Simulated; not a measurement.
**CuPd (Skaergaardite) under changes of volume**

One of the cells (13.339 Å³/atom); the others are scaled copies at fixed shape and fractional positions:

```
Pd Cu
1.0
     2.98800    0.00000    0.00000
     0.00000    2.98800    0.00000
     0.00000    0.00000    2.98800
Pd Cu
1 1
Cartesian
  1.4940 1.4940 1.4940
  0.0000 0.0000 0.0000
```

```yaml
Program: an electronic-structure code
Functional: PBEsol
Potentials_or_basis: built-in PAW
Cutoff: "420 eV (not typed: the program's choice for these potentials)"
k_mesh: 9 × 9 × 9
Occupations: fermi-dirac, width 0.05 eV
Spin: no spin polarisation
```

| volume (Å³/atom) | energy over the lowest point (meV/atom) | pressure (GPa) |
| --- | --- | --- |
| 12.538 | ? | ? |
| 12.805 | 1.26 | 2.8 |
| 13.072 | 0.00 | -1.1 |
| 13.339 | 4.83 | -4.5 |
| 13.605 | 15.01 | -7.5 |
| 13.872 | 29.90 | -10.2 |
| 14.139 | 48.89 | -12.5 |

Question: What does the run at 12.538 Å³/atom give?

Answer: Energy over the lowest point 9.48 meV/atom; pressure 7.2 GPa.

Worked out: A Birch-Murnaghan fit of order 3 (a polynomial in V^(-2/3)) to the other rows has its minimum at 12.99 Å³/atom with B0 = V·E''(V) = 186 GPa and B' = 5.4. It gives 9.52 meV/atom at 12.538 Å³/atom, against the run's 9.48, and -dE/dV = 7.2 GPa, against 7.2.

Energies are extrapolated to zero smearing.

Caveats: the PAW data sets come from PBE, with cores solved anew for the run's functional, which leaves a small shift of forces and pressure.

Timing: 7 timed runs behind this (PBEsol single point; inputs of 2 atoms) took 2.3 to 3.8 s of wall time each (median 2.6 s), on one thread of Intel Xeon at 2.3 GHz. Launch command: `dft run input.yaml --threads 1 --pin off --max-ram 3584MiB --backend cpu --events-out ev --progress --plain --runs-dir out`. The hosts were shared, and the program was a development build.
